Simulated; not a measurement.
Runs of the program on Pb. The structure is hexagonal, space group P6_3/mmc (No. 194). The conventional cell has a = 3.480 Å, b = 3.480 Å, c = 5.590 Å, α = 90.00°, β = 90.00°, γ = 120.00°. Pb (site symmetry -6m2) is surrounded by 12 Pb at 3.44 to 3.48 Å. This isn't the form of Pb at room conditions, which is fcc.

```tsv
task	level	potentials or basis	spin	k mesh	cutoff (eV)	basis error allowed	pressure (GPa)	V0 of scaled cells (Å³/atom)	B0 (GPa)
band structure	LDA	all-electron LAPW, scalar-relativistic	off	9 × 9 × 5	161	0.001 eV/atom	-0.6	-	-
band structure	PBEsol	all-electron LAPW, relativistic spinors	SOC, no magnetisation	7 × 7 × 4	161	0.001 eV/atom	0.9	-	-
equation of state	PBEsol	all-electron LAPW, scalar-relativistic	off	9 × 9 × 5	-	0.0005 eV/atom	-	29.98	45
band structure	PBEsol	all-electron PAW datasets made for the crystal	off	9 × 9 × 5	260	-	1.1	-	-
equation of state	PBEsol	all-electron LAPW, scalar-relativistic	off	9 × 9 × 5	-	0.001 eV/atom	-	29.98	45
band structure	PBEsol	all-electron LAPW, non-relativistic	off	9 × 9 × 5	160	0.001 eV/atom	3.0	-	-
single point	PBEsol	all-electron LAPW, scalar-relativistic	off	9 × 9 × 5	161	0.001 eV/atom	1.1	-	-
band structure	PBEsol	all-electron LAPW, scalar-relativistic	off	7 × 7 × 4	161	0.001 eV/atom	0.7	-	-
band structure	PBEsol	all-electron LAPW, inner shells corrected to Dirac's equation	off	9 × 9 × 5	161	0.001 eV/atom	1.1	-	-
band structure	r2SCAN	all-electron LAPW, scalar-relativistic	off	9 × 9 × 5	161	0.001 eV/atom	2.9	-	-
equation of state	LDA	all-electron LAPW, scalar-relativistic	off	9 × 9 × 5	-	0.001 eV/atom	-	(b)	(a)
```

Alike in all rows: cell as given; smearing fermi-dirac 0.05 eV.

Fill in the values left out.

(a) 50; (b) 28.98.

Caveats: the cell was scaled at fixed shape and fractional positions, which overstates the stiffness of a crystal with free parameters, most of all of layers and chains (some runs); the k mesh is thin for a metal, which can move the energy by tens of meV per atom (some runs); relativity is left out, which matters for the heavier elements (some runs).

Not every run made on this cell is shown here.

Wall times with 2 atoms in the input: PBEsol single point, 11 s; PBEsol band structure (4 runs), 8.7 to 18 s each; LDA band structure, 17 s; r2SCAN band structure, 21 s; LDA equation of state, 90 s; PBEsol equation of state (2 runs), 83 s to 2.5 min each; PBEsol band structure with spin-orbit coupling, 2.4 min. They ran on one thread of various AMD EPYC, Arm Neoverse and Intel Xeon processors. This isn't a like-for-like benchmark. The hosts were shared with other jobs. The program was a development build.
